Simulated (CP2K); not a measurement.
# Sn2Pt (Fm-3m) in CP2K: notebook

The runs below take Sn2Pt through band structure, with PBEsol, LDA.

Everything below comes from runs of CP2K 2026.2. Logs are shortened: lines on timing, memory, paths and dates and some standing lists are left out, and cuts for length are marked.

## (1) The crystal as given

The structure is cubic, space group Fm-3m (No. 225). Conventional cell: a = 6.425 Å, b = 6.425 Å, c = 6.425 Å, α = 90.00°, β = 90.00°, γ = 90.00°. Around Pt (site symmetry m-3m) lie 8 Sn at 2.78 Å. Sn (site symmetry -43m) is surrounded by 4 Pt at 2.78 Å.

## (2) Band structure, PBEsol

Contents of sn2pt_bands.inp:

```
&GLOBAL
  PROJECT sn2pt_bands
  RUN_TYPE ENERGY_FORCE
  PRINT_LEVEL LOW
&END GLOBAL
&FORCE_EVAL
  METHOD QS
  STRESS_TENSOR ANALYTICAL
  &DFT
    BASIS_SET_FILE_NAME BASIS_MOLOPT_UZH
    POTENTIAL_FILE_NAME POTENTIAL_UZH
    &MGRID
      CUTOFF 450
      REL_CUTOFF 60
      NGRIDS 5
    &END MGRID
    &QS
      METHOD GPW
      EPS_DEFAULT 1.0E-9
    &END QS
    &KPOINTS
      SCHEME MONKHORST-PACK 7 7 7
      GAMMA_CENTERED T
      SYMMETRY T
      SYMMETRY_BACKEND SPGLIB
    &END KPOINTS
    &SCF
      SCF_GUESS ATOMIC
      EPS_SCF 1.0E-6
      MAX_SCF 100
      ADDED_MOS 15
      CHOLESKY OFF
      EPS_EIGVAL 1.0E-7
      &DIAGONALIZATION ON
        ALGORITHM STANDARD
      &END DIAGONALIZATION
      &MIXING ON
        METHOD BROYDEN_MIXING
        ALPHA 0.4
        BETA 1.5
        NBUFFER 8
      &END MIXING
      &SMEAR ON
        METHOD FERMI_DIRAC
        ELECTRONIC_TEMPERATURE 580.23
      &END SMEAR
    &END SCF
    &XC
      &XC_FUNCTIONAL
        &GGA_X_PBE_SOL
        &END GGA_X_PBE_SOL
        &GGA_C_PBE_SOL
        &END GGA_C_PBE_SOL
      &END XC_FUNCTIONAL
    &END XC
    &PRINT
      &KPOINTS ON
      &END KPOINTS
      &MULLIKEN ON
      &END MULLIKEN
      &MO ON
        ENERGIES T
        OCCUPATION_NUMBERS T
        &EACH
          QS_SCF 0
        &END EACH
        ADD_LAST NUMERIC
      &END MO
      &BAND_STRUCTURE
        FILE_NAME bands.bs
        ADDED_MOS 4
        &KPOINT_SET
          UNITS B_VECTOR
          NPOINTS 8
          SPECIAL_POINT GAMMA 0.00000000 0.00000000 0.00000000
          SPECIAL_POINT X 0.50000000 0.00000000 0.50000000
          SPECIAL_POINT W 0.50000000 0.25000000 0.75000000
          SPECIAL_POINT K 0.37500000 0.37500000 0.75000000
          SPECIAL_POINT GAMMA 0.00000000 0.00000000 0.00000000
          SPECIAL_POINT L 0.50000000 0.50000000 0.50000000
          SPECIAL_POINT U 0.62500000 0.25000000 0.62500000
          SPECIAL_POINT W 0.50000000 0.25000000 0.75000000
          SPECIAL_POINT L 0.50000000 0.50000000 0.50000000
          SPECIAL_POINT K 0.37500000 0.37500000 0.75000000
        &END KPOINT_SET
        &KPOINT_SET
          UNITS B_VECTOR
          NPOINTS 8
          SPECIAL_POINT U 0.62500000 0.25000000 0.62500000
          SPECIAL_POINT X 0.50000000 0.00000000 0.50000000
        &END KPOINT_SET
      &END BAND_STRUCTURE
    &END PRINT
  &END DFT
  &SUBSYS
    &CELL
      ABC 4.5431610691 4.5431610691 4.5431610691
      ALPHA_BETA_GAMMA 59.9999999995 59.9999999993 59.9999999993
      PERIODIC XYZ
    &END CELL
    &COORD
      Pt  0.0000000000 0.0000000000 0.0000000000
      Sn  6.8147416037 3.9344928993 2.7821066096
      Sn  2.2715805346 1.3114976331 0.9273688699
    &END COORD
    &KIND Pt
      BASIS_SET TZVP-MOLOPT-PBE-GTH-q18
      POTENTIAL GTH-PBE-q18
    &END KIND
    &KIND Sn
      BASIS_SET TZVP-MOLOPT-PBE-GTH-q4
      POTENTIAL GTH-PBE-q4
    &END KIND
    &PRINT
      &ATOMIC_COORDINATES ON
      &END ATOMIC_COORDINATES
      &CELL ON
      &END CELL
    &END PRINT
  &END SUBSYS
  &PRINT
    &FORCES ON
    &END FORCES
    &STRESS_TENSOR ON
    &END STRESS_TENSOR
  &END PRINT
&END FORCE_EVAL
```

Potentials or basis: POTENTIAL_UZH Pt GTH-PBE-q18, Sn GTH-PBE-q4; TZVP-MOLOPT-PBE-GTH basis.

Launch:

```
OMP_NUM_THREADS=1 cp2k.psmp -i sn2pt_bands.inp -o sn2pt_bands.out
```

sn2pt_bands.out:

```text

 CP2K| version string:                                       CP2K version 2026.2
 CP2K| Input file name                                           sn2pt_bands.inp

 GLOBAL| Force Environment number                                              1
 GLOBAL| Basis set file name                                    BASIS_MOLOPT_UZH
 GLOBAL| Potential file name                                       POTENTIAL_UZH
 GLOBAL| MM Potential file name                                     MM_POTENTIAL
 GLOBAL| Coordinate file name                                      __STD_INPUT__
 GLOBAL| Method name                                                        CP2K
 GLOBAL| Project name                                                sn2pt_bands
 GLOBAL| Run type                                                   ENERGY_FORCE
 GLOBAL| FFT library                                                       FFTW3
[... 8 lines left out ...]
 GLOBAL| CPU model name                                                  UNKNOWN

 CELL| Volume [angstrom^3]:                                            66.307004
 CELL| Vector a [angstrom]:       4.543     0.000     0.000   |a| =     4.543161
 CELL| Vector b [angstrom]:       2.272     3.934     0.000   |b| =     4.543161
 CELL| Vector c [angstrom]:       2.272     1.311     3.709   |c| =     4.543161
 CELL| Angle (b,c), alpha [degree]:                                    60.000000
 CELL| Angle (a,c), beta  [degree]:                                    60.000000
 CELL| Angle (a,b), gamma [degree]:                                    60.000000
 CELL| Numerically orthorhombic:                                              NO
 CELL| Periodicity                                                           XYZ

 CELL_REF| Volume [angstrom^3]:                                        66.307004
 CELL_REF| Vector a [angstrom     4.543     0.000     0.000   |a| =     4.543161
 CELL_REF| Vector b [angstrom     2.272     3.934     0.000   |b| =     4.543161
 CELL_REF| Vector c [angstrom     2.272     1.311     3.709   |c| =     4.543161
 CELL_REF| Angle (b,c), alpha [degree]:                                60.000000
 CELL_REF| Angle (a,c), beta  [degree]:                                60.000000
 CELL_REF| Angle (a,b), gamma [degree]:                                60.000000
 CELL_REF| Numerically orthorhombic:                                          NO
 CELL_REF| Periodicity                                                       XYZ
[... 10 lines left out ...]

  Total number of            - Atomic kinds:                                   2
                             - Atoms:                                          3
                             - Shell sets:                                     3
                             - Shells:                                        25
                             - Primitive Cartesian functions:                 14
                             - Cartesian basis functions:                     77
                             - Spherical basis functions:                     69

  Maximum angular momentum of- Orbital basis functions:                        3
                             - Local part of the GTH pseudopotential:          2
                             - Non-local part of the GTH pseudopotential:      5

 MODULE QUICKSTEP: ATOMIC COORDINATES IN ANGSTROM

   Atom Kind Element         X             Y             Z       Z(eff)     Mass
      1    1 Pt   78      0.000000      0.000000      0.000000  18.0000 195.0840
      2    2 Sn   50      6.814742      3.934493      2.782107   4.0000 118.7100
      3    2 Sn   50      2.271581      1.311498      0.927369   4.0000 118.7100

 SCF PARAMETERS         Density guess:                                    ATOMIC
                        --------------------------------------------------------
                        max_scf:                                             100
[... 7 lines left out ...]
                        --------------------------------------------------------
                        level_shift [a.u.]:                             0.000000
                        added MOs                                        15    0
                        --------------------------------------------------------
                        Mixing method:                            BROYDEN_MIXING
[... 11 lines left out ...]
 *******************************************************************************
 BRILLOUIN| K-point scheme                                        Monkhorst-Pack
 BRILLOUIN| K-Point grid                                             7    7    7
 BRILLOUIN| Gamma-centered k-point mesh                                     ON
 BRILLOUIN| K-point symmetry accuracy                               0.100000E-05
 BRILLOUIN| K-Point point group symmetrization                                ON
 BRILLOUIN| Symmetry backend                                             SPGLIB
 BRILLOUIN| Symmetry reduction method                                    SPGLIB
 BRILLOUIN| Wavefunction type                                            COMPLEX
 BRILLOUIN| List of Kpoints [2 Pi/Bohr]                                       20
 BRILLOUIN| Number           Weight            X              Y              Z
 BRILLOUIN|     1           0.02332       -0.42857       -0.42857       -0.42857
 BRILLOUIN|     2           0.06997       -0.42857       -0.42857       -0.28571
 BRILLOUIN|     3           0.06997       -0.42857       -0.42857       -0.14286
 BRILLOUIN|     4           0.01749       -0.42857       -0.42857        0.00000
 BRILLOUIN|     5           0.03499       -0.42857       -0.42857        0.14286
 BRILLOUIN|     6           0.06997       -0.42857       -0.42857        0.28571
[... 12 lines left out ...]
 BRILLOUIN|    19           0.01749       -0.14286       -0.14286        0.00000
 BRILLOUIN|    20           0.00292        0.00000        0.00000        0.00000
 *******************************************************************************

 Extrapolation method: initial_guess

 Number of electrons:                                                         26
 Number of occupied orbitals:                                                 13
 Number of molecular orbitals:                                                28

 Number of orbital functions:                                                 69
 Number of independent orbital functions:                                     69

 SCF WAVEFUNCTION OPTIMIZATION

  Step     Update method      Time    Convergence         Total energy    Change
  ------------------------------------------------------------------------------
     1 NoMix/Diag. 0.40E+00    2.0     0.48749756      -127.6034416153 -1.28E+02
     2 Broy./Diag. 0.40E+00    2.1     0.07662441      -128.5700260857 -9.67E-01
     3 Broy./Diag. 0.40E+00    2.1     0.04252222      -127.5870003773  9.83E-01
     4 Broy./Diag. 0.40E+00    2.1     0.06983221      -127.0823824748  5.05E-01
     5 Broy./Diag. 0.40E+00    2.1     0.00703719      -127.0677911048  1.46E-02
     6 Broy./Diag. 0.40E+00    2.1     0.00848722      -127.0960065164 -2.82E-02
     7 Broy./Diag. 0.40E+00    2.1     0.00115018      -127.0930627942  2.94E-03
     8 Broy./Diag. 0.40E+00    2.2     0.00142938      -127.0897978160  3.26E-03
     9 Broy./Diag. 0.40E+00    2.2     0.00017139      -127.0984975368 -8.70E-03
    10 Broy./Diag. 0.40E+00    2.2     0.00007184      -127.1001352071 -1.64E-03
    11 Broy./Diag. 0.40E+00    2.2     0.00005199      -127.0997698840  3.65E-04
    12 Broy./Diag. 0.40E+00    2.2     0.00000399      -127.0999810775 -2.11E-04
    13 Broy./Diag. 0.40E+00    2.2     0.00001040      -127.0999853156 -4.24E-06
    14 Broy./Diag. 0.40E+00    2.2     0.00000023      -127.0999881986 -2.88E-06

  *** SCF run converged in    14 steps ***

  Electronic density on regular grids:        -26.0000000661       -0.0000000661
  Core density on regular grids:               25.9999999527       -0.0000000473
  Total charge density on r-space grids:       -0.0000001134
  Total charge density g-space grids:          -0.0000001134

  Overlap energy of the core charge distribution:               0.00000000234895
  Self energy of the core charge distribution:               -197.63104578527495
  Core Hamiltonian energy:                                     43.81038147756966
  Hartree energy:                                              40.47780901079953
  Exchange-correlation energy:                                -13.75678425481478
  Electronic entropic energy:                                  -0.00034864925488
  Fermi energy:                                                 0.30889780274903

  Total energy:                                              -127.09998819861885
  Total energy (extrapolated to T->0):                       -127.09981387399141

 MO| EIGENVALUES AND OCCUPATION NUMBERS FOR K POINT 1
 MO|
 MO|  Index      Eigenvalue [a.u.]        Eigenvalue [eV]             Occupation
 MO|      1              -3.317393             -90.270862               2.000000
 MO|      2              -1.653841             -45.003297               2.000000
 MO|      3              -1.653743             -45.000639               2.000000
 MO|      4              -1.653743             -45.000638               2.000000
 MO|      5              -0.057811              -1.573110               2.000000
 MO|      6               0.003485               0.094839               2.000000
[... 468 lines left out ...]
 MO|     27               0.896398              24.392232               0.000000
 MO|     28               1.158160              31.515126               0.000000
 MO| Sum:                                                              24.113839
 MO| E(Fermi):            0.308898 a.u.          8.405537 eV

 [... the levels of further k-points ...]

 !-----------------------------------------------------------------------------!
                     Mulliken Population Analysis

 #  Atom  Element  Kind  Atomic population                           Net charge
       1     Pt       1         18.712189                             -0.712189
       2     Sn       2          3.643906                              0.356094
       3     Sn       2          3.643905                              0.356095
 # Total charge                             26.000000                 -0.000000

 !-----------------------------------------------------------------------------!

 KPOINTS| Band Structure Calculation
 KPOINTS| Number of k-point sets                                               2
 KPOINTS| Number of added MOs/bands                                            4
 KPOINTS| Number of k-points in set    1                                      73
 KPOINTS| In units of b-vector [2pi/Bohr]
 KPOINTS| Special point     1       GAMMA     0.000000     0.000000     0.000000
 KPOINTS| Special point     2           X     0.500000     0.000000     0.500000
 KPOINTS| Special point     3           W     0.500000     0.250000     0.750000
 KPOINTS| Special point     4           K     0.375000     0.375000     0.750000
 KPOINTS| Special point     5       GAMMA     0.000000     0.000000     0.000000
 KPOINTS| Special point     6           L     0.500000     0.500000     0.500000
 KPOINTS| Special point     7           U     0.625000     0.250000     0.625000
 KPOINTS| Special point     8           W     0.500000     0.250000     0.750000
 KPOINTS| Special point     9           L     0.500000     0.500000     0.500000
 KPOINTS| Special point    10           K     0.375000     0.375000     0.750000
 KPOINTS| Number of k-points in set    2                                       9
 KPOINTS| In units of b-vector [2pi/Bohr]
 KPOINTS| Special point     1           U     0.625000     0.250000     0.625000
 KPOINTS| Special point     2           X     0.500000     0.000000     0.500000

 ENERGY| Total FORCE_EVAL ( QS ) energy [hartree]           -127.099988297566938

 FORCES| Atomic forces [hartree/bohr]
 FORCES|   Atom     x               y               z               |f|
 FORCES|      1 -3.84471516E-10 -4.88176384E-10 -4.77097646E-10   7.83426251E-10
 FORCES|      2  2.69566260E-10  2.95921539E-09  1.08998603E-08   1.12976359E-08
 FORCES|      3  8.02124575E-11 -2.41426321E-09 -1.04928371E-08   1.07672992E-08
 FORCES| Sum    -3.46927981E-11  5.67757922E-11 -7.00744308E-11
 FORCES| Total atomic force                                       9.66307750E-11

 STRESS| Analytical stress tensor [bar]
 STRESS|                        x                   y                   z
 STRESS|      x        6.26712079314E+04   6.19154686838E-01   4.34883898391E-01
 STRESS|      y        6.19154686838E-01   6.26707622438E+04   2.27589045315E-01
 STRESS|      z        4.34883898391E-01   2.27589045315E-01   6.26704072422E+04
 STRESS| 1/3 Trace                                             6.26707924725E+04
 STRESS| Determinant                                           2.46147573608E+14

 STRESS| Eigenvectors and eigenvalues of the analytical stress tensor [bar]
 STRESS|                        1                   2                   3
 STRESS| Eigenvalues   6.26702079524E+04   6.26703574178E+04   6.26718120472E+04
 STRESS|      x          -0.494669041865     -0.381398531704      0.780921058132
 STRESS|      y           0.205871609068      0.821559853456      0.531654293473
 STRESS|      z           0.844345556985     -0.423762394749      0.327881096126
```

Run time: 37 s. Hardware: 1 thread of Arm Neoverse V1, shared host; peak memory 0.36 GiB.

Results:

* Free energy: -3458.5666 eV
* Pressure: 6.3 GPa
* Band gap on the k mesh: none (metal or under the smearing width)
* Mulliken charges: Pt -0.71; Sn +0.36 e

Levels at the corners of the path, in eV from the Fermi level:
```csv
point,band 11,band 12,band 13,band 14,band 15,band 16
Γ,-2.89,2.48,2.48,2.48,2.67,2.67
X,-3.52,-3.51,-3.51,-0.51,1.98,7.30
W,-3.77,-3.54,-2.27,2.19,2.19,4.35
K,-3.68,-3.03,-2.34,0.33,3.61,4.82
Γ,-2.89,2.48,2.48,2.48,2.67,2.67
L,-3.63,-0.80,-0.80,0.74,1.02,2.76
U,-3.68,-3.03,-2.34,0.33,3.61,4.82
W,-3.77,-3.54,-2.27,2.19,2.19,4.35
L,-3.63,-0.80,-0.80,0.74,1.02,2.76
K,-3.68,-3.03,-2.34,0.33,3.61,4.82
U,-3.68,-3.03,-2.34,0.33,3.61,4.82
X,-3.52,-3.51,-3.51,-0.51,1.98,7.30
```

Caveat: Mulliken charges move with the basis; the potentials were made for another functional, which shifts forces and pressure; spin-orbit coupling is left out, which moves the levels of the heavy elements; the basis of atomic orbitals isn't converged, which shifts pressures, moduli and gaps.

## (3) Band structure, LDA

sn2pt_bands.inp, as its differences from that of step 2:

```diff
@@ -10,3 +10,3 @@
     BASIS_SET_FILE_NAME BASIS_MOLOPT_UZH
-    POTENTIAL_FILE_NAME POTENTIAL_UZH
+    POTENTIAL_FILE_NAME GTH_POTENTIALS
     &MGRID
@@ -14,3 +14,3 @@
       REL_CUTOFF 60
-      NGRIDS 5
+      NGRIDS 4
     &END MGRID
@@ -44,3 +44,3 @@
         METHOD FERMI_DIRAC
-        ELECTRONIC_TEMPERATURE 580.23
+        ELECTRONIC_TEMPERATURE [K] 580.226
       &END SMEAR
@@ -49,6 +49,6 @@
       &XC_FUNCTIONAL
-        &GGA_X_PBE_SOL
-        &END GGA_X_PBE_SOL
-        &GGA_C_PBE_SOL
-        &END GGA_C_PBE_SOL
+        &LDA_X
+        &END LDA_X
+        &LDA_C_PW
+        &END LDA_C_PW
       &END XC_FUNCTIONAL
@@ -70,3 +70,3 @@
         FILE_NAME bands.bs
-        ADDED_MOS 4
+        ADDED_MOS 6
         &KPOINT_SET
@@ -96,4 +96,5 @@
     &CELL
-      ABC 4.5431610691 4.5431610691 4.5431610691
-      ALPHA_BETA_GAMMA 59.9999999995 59.9999999993 59.9999999993
+      A 4.5431610691 0.0000000000 0.0000000000
+      B 2.2715805346 3.9344928993 0.0000000000
+      C 2.2715805346 1.3114976331 3.7094754795
       PERIODIC XYZ
@@ -107,3 +108,3 @@
       BASIS_SET TZVP-MOLOPT-PBE-GTH-q18
-      POTENTIAL GTH-PBE-q18
+      POTENTIAL GTH-PADE-q18
     &END KIND
@@ -111,3 +112,3 @@
       BASIS_SET TZVP-MOLOPT-PBE-GTH-q4
-      POTENTIAL GTH-PBE-q4
+      POTENTIAL GTH-PADE-q4
     &END KIND
@@ -118,2 +119,4 @@
       &END CELL
+      &SYMMETRY ON
+      &END SYMMETRY
     &END PRINT
```

Potentials or basis: GTH_POTENTIALS Pt GTH-PADE-q18, Sn GTH-PADE-q4; TZVP-MOLOPT-PBE-GTH basis.

Launch:

```
OMP_NUM_THREADS=1 cp2k.psmp -i sn2pt_bands.inp -o sn2pt_bands.out
```

Wall time 36 s (1 thread of Arm Neoverse V1, shared host); peak memory 0.35 GiB.

It converged, with:

```
Free energy            : -3485.5833 eV
Pressure               : -5.7 GPa
Band gap on the k mesh : none (metal or under the smearing width)
Mulliken charges       : Pt -1.11; Sn +0.56 e
```

Levels at the corners of the path, in eV from the Fermi level:
```tsv
point	band 11	band 12	band 13	band 14	band 15	band 16
Γ	-3.15	2.52	2.52	2.52	2.68	2.68
X	-3.50	-3.50	-3.42	-0.50	2.13	7.19
W	-3.73	-3.46	-2.20	2.16	2.16	4.40
K	-3.62	-2.96	-2.31	0.35	3.69	4.74
Γ	-3.15	2.52	2.52	2.52	2.68	2.68
L	-3.55	-0.81	-0.81	0.72	0.97	2.81
U	-3.62	-2.96	-2.31	0.35	3.69	4.74
W	-3.73	-3.46	-2.20	2.16	2.16	4.40
L	-3.55	-0.81	-0.81	0.72	0.97	2.81
K	-3.62	-2.96	-2.31	0.35	3.69	4.74
U	-3.62	-2.96	-2.31	0.35	3.69	4.74
X	-3.50	-3.50	-3.42	-0.50	2.13	7.19
```

Caveat: Mulliken charges move with the basis; spin-orbit coupling is left out, which moves the levels of the heavy elements; the basis of atomic orbitals isn't converged, which shifts pressures, moduli and gaps.
